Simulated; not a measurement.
Crystal: NaFeN.

```
Fe Na N
1.0
     3.88270   -3.32165    0.00000
     3.88270    3.32165    0.00000
    -0.00317    0.00000    3.46953
Fe Na N
2 2 2
Direct
  0.82667 0.17333 0.00000
  0.17333 0.82667 0.00000
  0.71373 0.71373 0.49708
  0.28627 0.28627 0.50292
  0.21068 0.78932 0.50000
  0.78932 0.21068 0.50000
```

The cell comes from a database or a generator and needn't be the stable form of this composition.

* Program: an electronic-structure code
* Task: single point
* Functional: PBE
* Potentials or basis: built-in PAW
* Cutoff: 420 eV (not typed: the program's choice for these potentials)
* k mesh: 5 × 5 × 8
* Occupations: fermi-dirac, width 0.05 eV
* Spin: collinear spin, ferromagnetic start
* Starting moments: [3.0, 3.0, 0.0, 0.0, 0.0, 0.0] μB

On this cell: pressure -1.0 GPa; largest force 0.140 eV/Å; net moment 2.95 μB per cell; site moments Fe +1.32; Na -0.01; N -0.08 μB; band gap on the k mesh none (metal or under the smearing width).

The same run follows on a disturbed copy (atoms moved at random, drawn with an rms of 0.05 Å):

```
Fe Na N
1.0
     3.88270   -3.32165    0.00000
     3.88270    3.32165    0.00000
    -0.00317    0.00000    3.46953
Fe Na N
2 2 2
Cartesian
  3.8824 -2.1531 0.0123
  3.8929 2.1916 0.0625
  5.5154 0.0079 1.7130
  2.2065 -0.0071 1.7160
  3.9219 1.8928 1.7080
  3.8419 -1.8850 1.7722
```

What changes?

The energy (extrapolated to zero smearing) moves by +19.8 meV/atom; pressure -0.6 GPa; largest force 2.023 eV/Å; net moment 3.01 μB per cell; site moments Fe +1.32, +1.30; Na -0.00, -0.01; N -0.07 μB; band gap on the k mesh none (metal or under the smearing width).

Forces on the atoms (eV/Å):
```
Fe  -0.198  0.055  0.545
Fe   0.030 -0.012 -2.023
Na   0.137 -0.053  0.071
Na   0.004  0.094  0.073
N   -0.202  0.300  1.843
N    0.229 -0.384 -0.509
```

Stress tensor (GPa, compression positive):
```
 0.33 -0.18  0.19
-0.18 -0.69 -0.93
 0.19 -0.93 -1.33
```

Caveats: only a ferromagnetic start was run, and an antiferromagnetic order may lie lower in energy.

Timing: of two timed runs behind this (PBE single point; inputs of 6 atoms), the shorter took 40 s of wall time and the longer 1.7 min, on 2 threads of Intel Xeon at 2.5 GHz (Skylake/Cascade Lake). Launch command: `dft run input.yaml --threads 2 --pin off --max-ram 5120MiB --backend cpu --events-out ev --progress --plain --runs-dir out`. The hosts were shared, and the program was a development build.
